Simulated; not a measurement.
## Compressing TiPd

All numbers below come from DFT PBE, scalar-relativistic, plane waves, PAW. (420 eV cutoff, 14×14×12 k-mesh, Gaussian smearing of 0.10 eV, no spin polarisation)

Reference structure (relaxed):

```yaml
crystal:
  lattice:
    - [2.84150, 0.00000, 0.00000]
    - [0.00000, 2.84150, 0.00000]
    - [0.00000, 0.00000, 3.86701]
  atoms:
    - { symbol: Ti, position: [0.00000, 0.00000, 0.00000] }
    - { symbol: Pd, position: [0.50000, 0.50000, 0.50000] }
```

Cell and atoms are relaxed at each pressure within the symmetry of the start, at zero temperature, so transitions that lower the symmetry aren't seen. The k-mesh given is that at zero pressure and may differ at others.

(1) Give the structure at -3 GPa.

Answers

(1)
```yaml
crystal:
  lattice:
    - [2.86441, 0.00000, 0.00000]
    - [0.00000, 2.86441, 0.00000]
    - [0.00000, 0.00000, 3.88410]
  atoms:
    - { symbol: Ti, position: [0.00000, 0.00000, 0.00000] }
    - { symbol: Pd, position: [0.50000, 0.50000, 0.50000] }
```
Symmetry: P4/mmm, No. 123, tetragonal system. Conventional cell: a = 2.864 Å, b = 2.864 Å, c = 3.884 Å, α = 90.00°, β = 90.00°, γ = 90.00°. Ti (site symmetry 4/mmm) has 8 Pd at 2.81 Å and 4 Ti at 2.86 Å as nearest neighbours. Pd (site symmetry 4/mmm) has 8 Ti at 2.81 Å and 4 Pd at 2.86 Å as nearest neighbours.

Run times: 7 of the runs behind this (inputs of 2 atoms) took 30 to 57 s of wall time each (median 36 s), on one thread (processor not recorded). For example: PBE cell relaxation, 54 s. The program was a development build.
